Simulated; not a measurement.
# Does relaxation matter for the field gradients of YF3 with Cl replacing F?

Start: a supercell of YF3 (space group Pnma) built from a Materials Project structure (computed, not necessarily an observed phase), with all atoms left at the host's positions.

```cif
data_Y8ClF23
_symmetry_space_group_name_H-M 'Cm'
_symmetry_Int_Tables_number 8
_cell_length_a 8.7108
_cell_length_b 13.7124
_cell_length_c 7.7316
_cell_angle_alpha 90.000
_cell_angle_beta 124.286
_cell_angle_gamma 90.000
loop_
_atom_site_label
_atom_site_type_symbol
_atom_site_symmetry_multiplicity
_atom_site_Wyckoff_symbol
_atom_site_fract_x
_atom_site_fract_y
_atom_site_fract_z
Y1 Y 4 b 0.2779 0.2500 0.3692
Y3 Y 2 a 0.4088 0.5000 0.1308
Y4 Y 2 a 0.9088 0.5000 0.1308
Y5 Y 4 b 0.3412 0.2500 0.8692
Y7 Y 2 a 0.4721 0.5000 0.6308
Y8 Y 2 a 0.9721 0.5000 0.6308
F9 F 4 b 0.2329 0.0935 0.8345
F10 F 4 b 0.2329 0.5935 0.8345
F11 F 4 b 0.3985 0.1565 0.6655
F12 F 4 b 0.8985 0.1565 0.6655
F13 F 4 b 0.3515 0.4065 0.3345
F14 F 4 b 0.8515 0.4065 0.3345
F15 F 4 b 0.0171 0.3435 0.1655
F16 F 4 b 0.5171 0.3435 0.1655
Cl Cl 2 a 0.1571 0.0000 0.4782
F18 F 2 a 0.1571 0.5000 0.4782
F19 F 4 b 0.1789 0.7500 0.0218
F21 F 2 a 0.0711 0.5000 0.9782
F22 F 2 a 0.0711 0.0000 0.9782
F23 F 4 b 0.0929 0.2500 0.5218
```

One atom of each set is listed; the run and its k-mesh use a cell of 32 atoms with edges of 8.12, 7.73, 9.37 Å.

Level of theory: DFT, PBE, plane waves and PAW, scalar-relativistic, 420 eV cutoff, Γ-centred 3×3×3 k-points, Fermi–Dirac smearing 0.01 eV.

The largest force at the start is 5.0 eV/Å. Relaxing the ions at fixed cell moves them by 0.235 Å at most (atom 8, Y) and 0.089 Å rms.

```json
{"site": "Y3", "moved (Å)": "0.156", "first shell before": "7 F at 2.29–2.30 Å, 1 Cl at 2.31 Å; also 1 F at 2.48 Å", "first shell after": "8 F at 2.26–2.35 Å, 1 Cl at 2.53 Å", "V_zz before (10²¹ V/m²)": "-7.81", "η before": "0.69"}
{"site": "Y4", "moved (Å)": "0.037", "first shell before": "9 F at 2.29–2.48 Å", "first shell after": "9 F at 2.24–2.51 Å", "V_zz before (10²¹ V/m²)": "6.41", "η before": "0.47"}
{"site": "Y5", "moved (Å)": "0.049", "first shell before": "9 F at 2.29–2.48 Å", "first shell after": "9 F at 2.26–2.47 Å", "V_zz before (10²¹ V/m²)": "6.59", "η before": "0.42"}
{"site": "Y7", "moved (Å)": "0.178", "first shell before": "8 F at 2.29–2.31 Å, 1 Cl at 2.48 Å", "first shell after": "8 F at 2.21–2.40 Å, 1 Cl at 2.59 Å", "V_zz before (10²¹ V/m²)": "-3.03", "η before": "0.96"}
{"site": "Y8", "moved (Å)": "0.235", "first shell before": "7 F at 2.29–2.31 Å, 1 Cl at 2.30 Å; also 1 F at 2.48 Å", "first shell after": "8 F at 2.21–2.37 Å, 1 Cl at 2.48 Å", "V_zz before (10²¹ V/m²)": "-8.41", "η before": "0.68"}
{"site": "F9", "moved (Å)": "0.115", "first shell before": "3 Y at 2.29–2.30 Å", "first shell after": "3 Y at 2.24–2.34 Å", "V_zz before (10²¹ V/m²)": "-5.44", "η before": "0.46"}
{"site": "F10", "moved (Å)": "0.093", "first shell before": "3 Y at 2.29–2.30 Å", "first shell after": "3 Y at 2.21–2.31 Å", "V_zz before (10²¹ V/m²)": "-5.09", "η before": "0.50"}
{"site": "F11", "moved (Å)": "0.101", "first shell before": "3 Y at 2.29–2.30 Å", "first shell after": "3 Y at 2.28–2.37 Å", "V_zz before (10²¹ V/m²)": "-5.42", "η before": "0.46"}
{"site": "Cl", "moved (Å)": "0.113", "first shell before": "3 Y at 2.30–2.48 Å", "first shell after": "3 Y at 2.48–2.59 Å", "V_zz before (10²¹ V/m²)": "-4.97", "η before": "0.48"}
{"site": "F22", "moved (Å)": "0.081", "first shell before": "3 Y at 2.30–2.48 Å", "first shell after": "3 Y at 2.25–2.51 Å", "V_zz before (10²¹ V/m²)": "-5.57", "η before": "0.39"}
```

Task: How do the gradients change?

Result: 

| site | V_zz after | η after | change of V_zz |
| --- | --- | --- | --- |
| Y3 | -5.25 | 0.36 | +2.56 |
| Y4 | 8.13 | 0.09 | +1.72 |
| Y5 | 6.65 | 0.60 | +0.06 |
| Y7 | 5.12 | 0.51 | – |
| Y8 | -5.47 | 0.09 | +2.94 |
| F9 | -5.53 | 0.56 | -0.09 |
| F10 | -4.66 | 0.79 | +0.43 |
| F11 | -5.52 | 0.43 | -0.10 |
| Cl | -7.39 | 0.38 | -2.42 |
| F22 | -5.68 | 0.40 | -0.11 |

The largest change of V_zz along a kept axis is on Y8, from -8.41 to -5.47. In per cent, |V_zz| changes by -35 to +27 on Y, -8 to +2 on F, +49 on Cl (all sites that start above 0.5, bar those whose gradient vanishes or changes sign or whose main axis turns by over 40°). Where |V_zz| stays above 0.1 and the axes keep their order, η moves most on Y8, from 0.68 to 0.09. On Y7 the largest principal value lies along another axis in the second run, so the two V_zz can't be compared directly. The table leaves out 10 of the 20 sites, with |V_zz| up to 6.59; their tensors move by 0.92 at most along any direction. The statements above cover all sites. The host's own positions weren't relaxed first, so part of the change far from the defect can be the host's relaxation.

The defect repeats with the cell of 32 atoms, so it feels its images: sites between two images don't show the values beside a lone defect, and zeros or small values of η there can come from the images' arrangement. F and Y carry a gradient in the pure host already, so the values there aren't the defect's effect alone. Without spin–orbit coupling (the program notes it for Y) the gradients can shift by some per cent, and by up to a factor of two, as the program warns.
Before: The cell keeps the host's lattice, where the PBE pressure is 10 GPa. The neighbours have not yet relaxed around the defect (largest force 5.0 eV/Å), so the values at and beside it are those of a strained start, not of the defect in a real crystal.
After: The relaxation keeps the site symmetry m of the start, so the impurity can move only within its mirror plane; a start off the site could end lower. The cell keeps the host's lattice, where the PBE pressure is 8 GPa.

Run times: of two timed runs behind this (inputs of 32 atoms), the shorter took 52 s of wall time and the longer 2.8 min, on one thread of Intel Xeon 6975P-C (Granite Rapids). Launch command: `dft run input.yaml --threads 1 --pin off --max-ram 3072MiB --backend cpu --events-out ev --progress --plain --runs-dir out`. The machines were shared with other jobs. The program was a development build.
